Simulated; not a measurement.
**Si3Mo5: one candidate structure**

Aim: relax Si3Mo5 from this start, structure listed in a database for this formula (P6_3/mcm, No. 193), and see where it ends.

Computed with an electronic-structure code (DFT PBE, scalar-relativistic, plane waves, PAW, unless a step's input says otherwise).

The structure is hexagonal, space group P6_3/mcm (No. 193). The conventional cell has a = 7.320 Å, b = 7.320 Å, c = 5.068 Å, α = 90.00°, β = 90.00°, γ = 120.00°. Si (site symmetry m2m) is surrounded by 9 Mo at 2.51 to 2.77 Å. Mo (site symmetry 32) is surrounded by 2 Mo at 2.53 Å and 6 Si at 2.59 Å. Around Mo (site symmetry m2m) lie 5 Si at 2.51 to 2.77 Å.

Structure file:

```cif
data_structure
_symmetry_space_group_name_H-M 'P 1'
_symmetry_Int_Tables_number 1
_cell_length_a 7.3200
_cell_length_b 7.3200
_cell_length_c 5.0677
_cell_angle_alpha 90.000
_cell_angle_beta 90.000
_cell_angle_gamma 120.000
_cell_volume 235.16
loop_
_atom_site_label
_atom_site_type_symbol
_atom_site_fract_x
_atom_site_fract_y
_atom_site_fract_z
_atom_site_occupancy
Si1 Si 0.39286 0.39286 0.75000 1
Si2 Si 0.60714 0.00000 0.75000 1
Si3 Si 0.00000 0.60714 0.75000 1
Si4 Si 0.60714 0.60714 0.25000 1
Si5 Si 0.39286 0.00000 0.25000 1
Si6 Si 0.00000 0.39286 0.25000 1
Mo1 Mo 0.66667 0.33333 0.00000 1
Mo2 Mo 0.33333 0.66667 0.00000 1
Mo3 Mo 0.33333 0.66667 0.50000 1
Mo4 Mo 0.66667 0.33333 0.50000 1
Mo5 Mo 0.76020 0.76020 0.75000 1
Mo6 Mo 0.23980 0.00000 0.75000 1
Mo7 Mo 0.00000 0.23980 0.75000 1
Mo8 Mo 0.23980 0.23980 0.25000 1
Mo9 Mo 0.76020 0.00000 0.25000 1
Mo10 Mo 0.00000 0.76020 0.25000 1
```

The structure above is the start of the run; the results belong to its end.

Formation energies count from the elements, computed with the same settings in runs not shown here.

| quantity | value |
| --- | --- |
| cell | a = 7.298 Å, b = 7.298 Å, c = 5.065 Å, α = 90.00°, β = 90.00°, γ = 120.00° |
| space group | P6_3/mcm (No. 193) |
| volume | 14.60 Å³/atom |
| gap on the mesh | none (metal) |
| formation energy from the elements | -0.308 eV/atom |

In words: The space group stayed P6_3/mcm, and from the first guess the volume went from 14.70 to 14.60 Å³/atom. With -0.31 eV/atom it lies under the elements, which doesn't yet make it stable against other compounds of them.

Q: Write the input and the launch command of the relaxation that these results rest on.

The input that was run (others would do too):

Input file input.yaml:

```yaml
crystal:
  lattice:
    - [7.319973225, 0.0, 0.0]
    - [-3.6599866125, 6.3392827679, 0.0]
    - [0.0, 0.0, 5.06771]
  atoms:
    - { symbol: Si, position: [0.3928635, 0.3928635, 0.75] }
    - { symbol: Si, position: [0.6071365, 0.0, 0.75] }
    - { symbol: Si, position: [0.0, 0.6071365, 0.75] }
    - { symbol: Si, position: [0.6071365, 0.6071365, 0.25] }
    - { symbol: Si, position: [0.3928635, 0.0, 0.25] }
    - { symbol: Si, position: [0.0, 0.3928635, 0.25] }
    - { symbol: Mo, position: [0.66666667, 0.33333333, 0.0] }
    - { symbol: Mo, position: [0.33333333, 0.66666667, 0.0] }
    - { symbol: Mo, position: [0.33333333, 0.66666667, 0.5] }
    - { symbol: Mo, position: [0.66666667, 0.33333333, 0.5] }
    - { symbol: Mo, position: [0.7601955, 0.7601955, 0.75] }
    - { symbol: Mo, position: [0.2398045, 0.0, 0.75] }
    - { symbol: Mo, position: [0.0, 0.2398045, 0.75] }
    - { symbol: Mo, position: [0.2398045, 0.2398045, 0.25] }
    - { symbol: Mo, position: [0.7601955, 0.0, 0.25] }
    - { symbol: Mo, position: [0.0, 0.7601955, 0.25] }
basis:
  ecutwfc: 420
kpoints:
  mp_grid: { grid: [6, 6, 8] }
hamiltonian:
  xc: pbe
scf:
  occupations: { method: gaussian, width: 0.1 }
output:
  forces: true
  stress: true
  eigenvalues: true
relax:
  adjacent_minimum: "off"
  f_tol: 0.01
  max_steps: 80
  cell: { stress_tol: 0.05 }
```

The run is started by

```console
dft run input.yaml --threads 1 --pin off --max-ram 2560MiB --backend cpu --events-out ev --progress --plain --runs-dir out
```

Wall-clock times with 16 atoms in the input: PBE single point, 6.5 s; PBE cell relaxation, 2.5 min. They ran on one thread of Intel Xeon 6975P-C (Granite Rapids). The times give a sense of scale, and aren't a controlled comparison. The hosts were shared with other jobs. The program was a development build.
